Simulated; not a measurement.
# CaC2: strain energy, fitted

CaC2, Immm, a = 3.778 Å, b = 4.871 Å, c = 5.330 Å. The structure is a Materials Project entry; whether it is the stable form wasn't checked. The program: r2SCAN, PAW, 500 eV, Γ-centred 6×6×4 mesh on 6 atoms, Gaussian smearing 0.02 eV; no spin polarisation. Series: uniaxial strain along a, with b, c and atoms relaxed; x is the strain in per cent. y is the free energy over the unstrained cell, V0 = 16.348 Å³/atom.

```
x (%) y (meV/atom)
 -4.5             ?
 -3.0          4.41
 -1.5          1.08
  0.0          0.00
  1.5          1.04
  3.0          4.04
```

Task: Fit y = c2 x² + c3 x³ to the other rows, turn c2 into a modulus, and predict the missing energy.

Result: Least squares on the rows shown. y = 0.4695 x² − 0.006838 x³. In eV per unit strain² c2 is 4.695; this is Young's modulus along the axis (E = ½ Y V0 ε²): 2 × 4.695 × 160.2 / (16.348) = 92 GPa. At x = -4.5 the fit asked for gives 10.13 meV/atom. The run gave 10.17 meV/atom, so the fit is 0.04 meV/atom too low, a small miss on the scale of the series. The form still works here, 25 % of the fitted range beyond its end.

Cost: 12 of the runs behind this (inputs of 6 atoms) needed 13 s to 2.4 min of wall time each (median 78 s), on one thread (processor not recorded). Of these: r2SCAN single point, 13 s; r2SCAN cell relaxation (5 runs), 1.9 to 2.4 min each. Each time covers all that its run computed. The program was a development build.
